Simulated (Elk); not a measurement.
Li2S:

```
S Li
1.0
     0.00000    2.84450    2.84450
     2.84450    0.00000    2.84450
     2.84450    2.84450    0.00000
S Li
1 2
Direct
  0.00000 0.00000 0.00000
  0.75000 0.75000 0.75000
  0.25000 0.25000 0.25000
```

Base run:

| Quantity | Value |
| --- | --- |
| Program | Elk 11.2.3 (patched build) |
| Functional | PBEsol |
| Potentials or basis | APW+lo |
| rgkmax | 8 |
| k mesh | 8 × 8 × 8 |
| Occupations | fermi-dirac, width 0.05 eV |
| Spin | no spin polarisation |

Its results: band gap on the k mesh 3.23 eV, indirect (least direct gap 4.13 eV).

The run is repeated on the same cell with these changes: functional from PBEsol to PBE; tasks from [0, 21] to [0]. What comes out?

Band gap on the k mesh 3.40 eV, indirect (least direct gap 4.30 eV).

Not every run made on this cell is shown here.

Wall times with 3 atoms in the input: PBEsol band structure, 7.8 s on 8 threads; PBE single point, 9.5 s on 4 threads. They ran on Arm Neoverse V2. This isn't a like-for-like benchmark. The hosts were shared, so the times are rough.
